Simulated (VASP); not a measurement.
# Na2S (Fm-3m) in VASP: a series of runs

One crystal, Na2S, is run at these levels: PBE; tasks: relaxation of cell and atoms, single point.

Everything below comes from runs of VASP 6.6.1. Logs are shortened: lines on timing, memory, paths and dates and some standing lists are left out, and cuts for length are marked.

## Step 1: The structure

The structure is cubic, space group Fm-3m (No. 225). Conventional cell: a = 6.498 Å, b = 6.498 Å, c = 6.498 Å, α = 90.00°, β = 90.00°, γ = 90.00°. Na (site symmetry -43m) is surrounded by 4 S at 2.81 Å. S (site symmetry m-3m) is surrounded by 8 Na at 2.81 Å.

The cell comes from a database or a generator and needn't be the stable form of this composition.

## Step 2: Relaxation of cell and atoms, PBE

Contents of INCAR:

```
  ALGO = Normal
  EDIFF = 1E-6
  EDIFFG = -0.005
  ENCUT = 600
  GGA = PE
  IBRION = 2
  ISIF = 3
  ISMEAR = 0
  LASPH = T
  LCHARG = F
  LREAL = F
  LWAVE = F
  NELM = 100
  NSW = 100
  PREC = Accurate
  SIGMA = 0.02
```

Contents of KPOINTS:

```
k-points
0
Gamma
  6 6 6
```

Contents of POSCAR:

```
Na2S
1.0
    0.0000000000      3.2491544893      3.2491544893
    3.2491544893      0.0000000000      3.2491544893
    3.2491544893      3.2491544893      0.0000000000
Na S
2 1
Direct
    0.2500000000      0.2500000000      0.2500000000
    0.7500000000      0.7500000000      0.7500000000
    0.0000000000      0.0000000000      0.0000000000
```

Potentials or basis: VASP PAW PBE potentials, release 64 (Na_pv, S).

Started as:

```console
$ cat potpaw_PBE.64/Na_pv/POTCAR potpaw_PBE.64/S/POTCAR > POTCAR
$ mpirun -np 1 vasp_std > vasp.out
```

OUTCAR:

```text
EDIFF = 1E-6
   EDIFFG = -0.005
   ENCUT = 600
   GGA = PE
   IBRION = 2
   ISIF = 3
   ISMEAR = 0
   LASPH = T
   LREAL = F
   NELM = 100
   NSW = 100
   PREC = Accurate

 ion  position               nearest neighbor table
   1  0.250  0.250  0.250-
   2  0.750  0.750  0.750-
   3  0.000  0.000  0.000-

  LATTYP: Found a face centered cubic cell.
 ALAT       =     6.4983089786

  Lattice vectors:

 A1 = (   0.0000000000,   3.2491544893,   3.2491544893)
 A2 = (   3.2491544893,   0.0000000000,   3.2491544893)
 A3 = (   3.2491544893,   3.2491544893,   0.0000000000)

Analysis of symmetry for initial positions (statically):
=====================================================================
 Subroutine PRICEL returns:
 Original cell was already a primitive cell.

 Routine SETGRP: Setting up the symmetry group for a
 face centered cubic supercell.

 Subroutine GETGRP returns: Found 48 space group operations
 (whereof 48 operations were pure point group operations)
 out of a pool of 48 trial point group operations.

The static configuration has the point symmetry O_h .

Analysis of symmetry for dynamics (positions and initial velocities):
=====================================================================
 Subroutine PRICEL returns:
 Original cell was already a primitive cell.

 Routine SETGRP: Setting up the symmetry group for a
 face centered cubic supercell.

 Subroutine GETGRP returns: Found 48 space group operations
 (whereof 48 operations were pure point group operations)
 out of a pool of 48 trial point group operations.

The dynamic configuration has the point symmetry O_h .

 Subroutine INISYM returns: Found 48 space group operations
 (whereof 48 operations are pure point group operations),
 and found     1 'primitive' translations

----------------------------------------------------------------------------------------

                                     Primitive cell

  volume of cell :      68.6027

  direct lattice vectors                    reciprocal lattice vectors
     0.000000000  3.249154489  3.249154489    -0.153886188  0.153886188  0.153886188
     3.249154489  0.000000000  3.249154489     0.153886188 -0.153886188  0.153886188
     3.249154489  3.249154489  0.000000000     0.153886188  0.153886188 -0.153886188

  length of vectors
     4.594998345  4.594998345  4.594998345     0.266538697  0.266538697  0.266538697

  position of ions in fractional coordinates (direct lattice)
     0.250000000  0.250000000  0.250000000
     0.750000000  0.750000000  0.750000000
     0.000000000  0.000000000  0.000000000

  ion indices of the primitive-cell ions
   primitive index   ion index
                 1           1
                 2           2
                 3           3

----------------------------------------------------------------------------------------

 KPOINTS: k-points

Automatic generation of k-mesh.
 Grid dimensions read from file:
 generate k-points for:    6    6    6

 Generating k-lattice:

  Cartesian coordinates                     Fractional coordinates (reciprocal lattice)
    -0.025647698  0.025647698  0.025647698     0.166666667  0.000000000  0.000000000
     0.025647698 -0.025647698  0.025647698     0.000000000  0.166666667  0.000000000
     0.025647698  0.025647698 -0.025647698     0.000000000  0.000000000  0.166666667

  Length of vectors
     0.044423116  0.044423116  0.044423116

  Shift w.r.t. Gamma in fractional coordinates (k-lattice)
     0.000000000  0.000000000  0.000000000

 Subroutine IBZKPT returns following result:
 ===========================================

 Found     16 irreducible k-points:

 Following reciprocal coordinates:
            Coordinates               Weight
  0.000000  0.000000  0.000000      1.000000
  0.166667  0.000000  0.000000      8.000000
  0.333333  0.000000  0.000000      8.000000
  0.500000  0.000000  0.000000      4.000000
  0.166667  0.166667  0.000000      6.000000
  0.333333  0.166667  0.000000     24.000000
[... 8 lines left out ...]
 -0.333333  0.333333  0.166667     24.000000
 -0.333333  0.500000  0.166667     12.000000
   k-points           NKPTS =     16   k-points in BZ     NKDIM =     16   number of bands    NBANDS=     14
   number of dos      NEDOS =    301   number of ions     NIONS =      3
   total plane-waves  NPLWV =  64000
   dimension x,y,z NGX =    40 NGY =   40 NGZ =   40
   dimension x,y,z NGXF=    80 NGYF=   80 NGZF=   80
   ions per type =               2   1
   NGX,Y,Z   is equivalent  to a cutoff of  14.47, 14.47, 14.47 a.u.
   NGXF,Y,Z  is equivalent  to a cutoff of  28.94, 28.94, 28.94 a.u.
 SYSTEM =  unknown system
   PREC   = accura    normal or accurate (medium, high low for compatibility)
   ISTART =      0    job   : 0-new  1-cont  2-samecut
   ICHARG =      2    charge: 1-file 2-atom 10-const
   ISPIN  =      1    spin polarized calculation?
   LNONCOLLINEAR =      F non collinear calculations
   LSORBIT =      F    spin-orbit coupling
   LASPH  =      T    aspherical Exc in radial PAW
   ENCUT  =  600.0 eV  44.10 Ry    6.64 a.u.   9.18  9.18  9.18*2*pi/ulx,y,z
   NELM   =    100;   NELMIN=  2; NELMDL= -5     # of ELM steps
   EDIFF  = 0.1E-05   stopping-criterion for ELM
   LREAL  =      F    real-space projection
   EDIFFG = -.5E-02   stopping-criterion for IOM
   NSW    =    100    number of steps for IOM
   IBRION =      2    ionic relax: 0-MD 1-quasi-New 2-CG
   NFREE  =      1    steps in history (QN), initial steepest desc. (CG)
   ISIF   =      3    stress and relaxation
   ISYM   =      2    0-nonsym 1-usesym 2-fastsym
   POTIM  = 0.5000    time-step for ionic-motion
   TEBEG  =    0.0;   TEEND  =   0.0 temperature during run
   PSTRESS=    0.0 pullay stress
   NELECT =      20.0000    total number of electrons
   NUPDOWN=      -1.0000    fix difference up-down
   EMIN   =  10.00;   EMAX   =-10.00  energy-range for DOS
   EFERMI =   0.00;   METHOD = LEGACY
   ISMEAR =     0;   SIGMA  =   0.02  broadening in eV -4-tet -1-fermi 0-gaus
   EFERMI_NEDOS =   21; number of points for ismear=-14 and -15
   IALGO  =     38    algorithm
   IMIX   =      4    mixing-type and parameters
     AMIX     =   0.40;   BMIX     =  1.00
     AMIX_MAG =   1.60;   BMIX_MAG =  1.00
  volume/ion in A,a.u.               =      22.87       154.32
  Fermi-wavevector in a.u.,A,eV,Ry     =   1.085520  2.051335 16.032473  1.178354
  Thomas-Fermi vector in A             =   2.221635
   LORBIT       =      0    0 simple, 1 ext, 2 COOP (PROOUT), +10 PAW based schemes
   GGA     = PE    functional components
   LHFCALC =     F    Hartree Fock is set to
   AEXX    =    0.0000 exact exchange contribution
   IVDW    =     0    specifies the selected vdW correction
   LEPSILON=     F    determine dielectric tensor
   LRPA    =     F    only Hartree local field effects (RPA)
 conjugate gradient relaxation of ions
 non-spin polarized calculation
 Gauss-broadening in eV      SIGMA  =   0.02
  energy-cutoff  :      600.00
  volume of cell :       68.60
 maximum number of plane-waves:      2301
 NGX is ok and might be reduce to    40
   NGX = 19   NGY = 19   NGZ = 19

--------------------------------------- Ionic step        1  -------------------------------------------

 number of electron      19.9999988 magnetization

 Free energy of the ion-electron system (eV)
  ---------------------------------------------------
  ext. energy  EPLUGINS =         0.00000000
  ---------------------------------------------------
  free energy    TOTEN  =        -9.96916197 eV

  energy without entropy =       -9.96916197  energy(sigma->0) =       -9.96916197

------------------------ aborting loop because EDIFF is reached ----------------------------------------

  FORCE on cell =-STRESS in cart. coord.  units (eV):
  Direction    XX          YY          ZZ          XY          YZ          ZX
  --------------------------------------------------------------------------------------
  -------------------------------------------------------------------------------------
  Total        0.4278679      0.4278679      0.4278679      0.0000000      0.0000000     -0.0000000
  in kB        9.9926159      9.9926159      9.9926159      0.0000000      0.0000000     -0.0000000
  external PRESSURE =       9.9926159 kB  Pullay stress =       0.0000000 kB

 VOLUME and BASIS-vectors are now :
 -----------------------------------------------------------------------------
  energy-cutoff  :      600.00
  volume of cell :       68.60
      direct lattice vectors                 reciprocal lattice vectors
     0.000000000  3.249154489  3.249154489    -0.153886188  0.153886188  0.153886188
     3.249154489  0.000000000  3.249154489     0.153886188 -0.153886188  0.153886188
     3.249154489  3.249154489  0.000000000     0.153886188  0.153886188 -0.153886188

 POSITION                                       TOTAL-FORCE (eV/Angst)
 -----------------------------------------------------------------------------------
      1.62458      1.62458      1.62458         0.000000      0.000000     -0.000000
      4.87373      4.87373      4.87373        -0.000000     -0.000000      0.000000
      0.00000      0.00000      0.00000         0.000000     -0.000000     -0.000000
 -----------------------------------------------------------------------------------
    total drift:                               -0.000000     -0.000000      0.000000

  FREE ENERGIE OF THE ION-ELECTRON SYSTEM (eV)
  ---------------------------------------------------
  free  energy   TOTEN  =        -9.9691619700 eV
[... 17 lines left out ...]
 VOLUME and BASIS-vectors are now :
 -----------------------------------------------------------------------------
  energy-cutoff  :      600.00
  volume of cell :       70.03
      direct lattice vectors                 reciprocal lattice vectors
    -0.000000000  3.271510278  3.271510278    -0.152834611  0.152834611  0.152834611
     3.271510278  0.000000000  3.271510278     0.152834611 -0.152834611  0.152834611
     3.271510278  3.271510278  0.000000000     0.152834611  0.152834611 -0.152834611

 POSITION                                       TOTAL-FORCE (eV/Angst)
 -----------------------------------------------------------------------------------
      1.63576      1.63576      1.63576        -0.000000     -0.000000     -0.000000
      4.90727      4.90727      4.90727         0.000000      0.000000     -0.000000
      3.27151      6.54302      3.27151         0.000000      0.000000      0.000000
 -----------------------------------------------------------------------------------
    total drift:                               -0.000000     -0.000000      0.000000

  FREE ENERGIE OF THE ION-ELECTRON SYSTEM (eV)
  ---------------------------------------------------
  free  energy   TOTEN  =        -9.9751554106 eV

  energy  without entropy=       -9.9751554106  energy(sigma->0) =       -9.97515541

--------------------------------------- Ionic step        3  -------------------------------------------

 number of electron      20.0000000 magnetization

 Free energy of the ion-electron system (eV)
  ---------------------------------------------------
  ext. energy  EPLUGINS =         0.00000000
  ---------------------------------------------------
  free energy    TOTEN  =        -9.97612538 eV

  energy without entropy =       -9.97612538  energy(sigma->0) =       -9.97612538

 E-fermi :   0.2733     XC(G=0):  -7.7664

 val. band max:        0.1250677790   @ k =   0.0000   0.0000   0.0000
 cond. band min:       2.5610665439   @ k =   0.0000   0.0000   0.0000
 fundamental gap:      2.4359987649
 Fermi energy:         0.2733167782

 k-point     1 :       0.0000    0.0000    0.0000
  band No.  band energies     occupation
      1     -22.1496      2.00000
      2     -22.1496      2.00000
      3     -22.1496      2.00000
      4     -22.0986      2.00000
      5     -22.0986      2.00000
      6     -22.0986      2.00000
      7      -9.9961      2.00000
      8       0.1251      2.00000
      9       0.1251      2.00000
     10       0.1251      2.00000
     11       2.5611      0.00000
     12       7.8152      0.00000
     13       7.8152      0.00000
     14       7.8152      0.00000

 k-point     2 :       0.1667    0.0000    0.0000
  band No.  band energies     occupation
      1     -22.1474      2.00000
      2     -22.1464      2.00000
      3     -22.1464      2.00000
      4     -22.1037      2.00000
      5     -22.1022      2.00000
      6     -22.1022      2.00000
      7      -9.9392      2.00000
      8      -0.4497      2.00000
      9       0.0908      2.00000
     10       0.0908      2.00000
     11       3.3164      0.00000
     12       7.4360      0.00000
     13       7.9152      0.00000
     14       7.9152      0.00000
[... 249 lines left out ...]
 VOLUME and BASIS-vectors are now :
 -----------------------------------------------------------------------------
  energy-cutoff  :      600.00
  volume of cell :       71.03
      direct lattice vectors                 reciprocal lattice vectors
    -0.000000000  3.286992456  3.286992456    -0.152114739  0.152114739  0.152114739
     3.286992456  0.000000000  3.286992456     0.152114739 -0.152114739  0.152114739
     3.286992456  3.286992456  0.000000000     0.152114739  0.152114739 -0.152114739

 POSITION                                       TOTAL-FORCE (eV/Angst)
 -----------------------------------------------------------------------------------
      1.64350      1.64350      1.64350         0.000000      0.000000      0.000000
      4.93049      4.93049      4.93049        -0.000000     -0.000000      0.000000
      0.00000      0.00000      0.00000         0.000000     -0.000000     -0.000000
 -----------------------------------------------------------------------------------
    total drift:                               -0.000000     -0.000000      0.000000

  FREE ENERGIE OF THE ION-ELECTRON SYSTEM (eV)
  ---------------------------------------------------
  free  energy   TOTEN  =        -9.9761253785 eV

  energy  without entropy=       -9.9761253785  energy(sigma->0) =       -9.97612538

 reached required accuracy - stopping structural energy minimisation
```

Run time: 41 s. Hardware: 1 thread of Intel Xeon Platinum 8488C (Sapphire Rapids), shared host; peak memory 0.23 GiB.

Results:

* Free energy: -9.9761 eV
* Relaxed volume: 23.68 Å³/atom
* Relaxed cell: a = 4.649 Å, b = 4.649 Å, c = 4.649 Å, α = 60.00°, β = 60.00°, γ = 60.00°
* Space group after relaxing (to 0.05 Å): Fm-3m (No. 225)
* Energy gained by relaxing: 2.3 meV/atom
* Ionic steps: 3
* Pressure after relaxing: 0.0 GPa
* Band gap on the k mesh: 2.44 eV, direct

The path:
| step | energy change (eV) | largest force (eV/Å) | pressure (GPa) | volume (Å³) |
| --- | --- | --- | --- | --- |
| 1 | 0.0000 | 0.0000 | 1.00 | 68.60 |
| 2 | -0.0060 | 0.0000 | 0.40 | 70.03 |
| 3 | -0.0070 | 0.0000 | -0.02 | 71.03 |

Final structure:
```
Na S
1.0
     0.00000    3.28699    3.28699
     3.28699    0.00000    3.28699
     3.28699    3.28699    0.00000
Na S
2 1
Cartesian
  1.6435 1.6435 1.6435
  4.9305 4.9305 4.9305
  0.0000 0.0000 0.0000
```

## Step 3: Single point, PBE (shear of c along a, cell held, atoms relaxed: +2.0 %)

Contents of INCAR:

```
SYSTEM = Na2S
PREC = Accurate
ENCUT = 520
EDIFF = 1E-7
ISMEAR = 0
SIGMA = 0.02
LREAL = .FALSE.
LASPH = .TRUE.
NELM = 100
ALGO = Fast
ISIF = 2
LWAVE = .FALSE.
LCHARG = .FALSE.
GGA = PE
NBANDS = 29
```

Contents of KPOINTS:

```
Automatic mesh
0
G
  6 6 4
  0 0 0
```

Contents of POSCAR:

```
Na2S
1.0
    3.2836251753      3.2836251753      0.0000000000
   -3.2836251753      3.2836251753      0.0000000000
    0.0928749451      0.0928749451      6.5672503506
Na S
4 2
Direct
   -0.0014300461      0.5000000000      0.7500778016
    0.5014300461      0.0000000000      0.7499221984
    0.4985699539      0.0000000000      0.2500778016
    0.0014300461      0.5000000000      0.2499221984
    0.0000000000      0.0000000000      0.0000000000
    0.5000000000      0.5000000000      0.5000000000
```

Potentials or basis: VASP PAW PBE potentials, release 64 (Na_pv, S).

Started as:

```console
$ cat potpaw_PBE.64/Na_pv/POTCAR potpaw_PBE.64/S/POTCAR > POTCAR
$ mpirun -np 1 vasp_std > vasp.out
```

Run time: 2.9 min. Hardware: 1 thread of Intel Xeon Platinum 8488C (Sapphire Rapids), shared host; peak memory 0.33 GiB.

It converged, with:

| Property | Result |
| --- | --- |
| Free energy | -19.9494 eV |
| Pressure | 0.0 GPa |
| Largest force | 0.006 eV/Å |
| Band gap on the k mesh | 2.42 eV |

Forces in eV/Å, atoms in the order of the input:
```
Na  -0.004 -0.004  0.001
Na   0.004  0.004 -0.001
Na  -0.004 -0.004  0.001
Na   0.004  0.004 -0.001
S    0.000  0.000  0.000
S    0.000  0.000  0.000
```

Stress tensor (GPa, compression positive):
```
 0.03  0.00 -0.26
 0.00  0.03 -0.26
-0.26 -0.26  0.03
```

Levels at points of the mesh, in eV from the valence-band top:
```csv
k point,band 16,band 17,band 18,band 19,band 20,band 21,band 22,band 23,band 24,band 25
"(0.00, 0.00, 0.00)",-0.48,-0.47,-0.05,-0.02,0.00,2.42,3.82,5.94,7.57,7.68
"(0.50, 0.00, 0.00)",-1.26,-0.68,-0.68,-0.16,-0.16,5.12,5.12,5.96,5.96,7.10
"(0.00, 0.50, 0.00)",-1.26,-0.68,-0.68,-0.16,-0.16,5.12,5.12,5.96,5.96,7.09
"(0.50, 0.50, 0.00)",-1.48,-0.50,-0.50,-0.45,-0.45,3.81,3.81,5.94,5.94,8.33
"(0.00, 0.00, 0.50)",-0.99,-0.26,-0.26,-0.26,-0.26,4.01,4.01,6.66,6.66,6.99
"(0.50, 0.00, 0.50)",-1.63,-0.18,-0.17,-0.14,-0.13,4.70,4.74,6.35,6.40,7.00
"(0.00, 0.50, 0.50)",-1.64,-0.16,-0.16,-0.14,-0.14,4.71,4.71,6.37,6.37,7.04
"(0.50, 0.50, 0.50)",-1.03,-1.03,-1.03,-0.59,-0.59,4.77,4.77,7.10,7.10,7.14
```
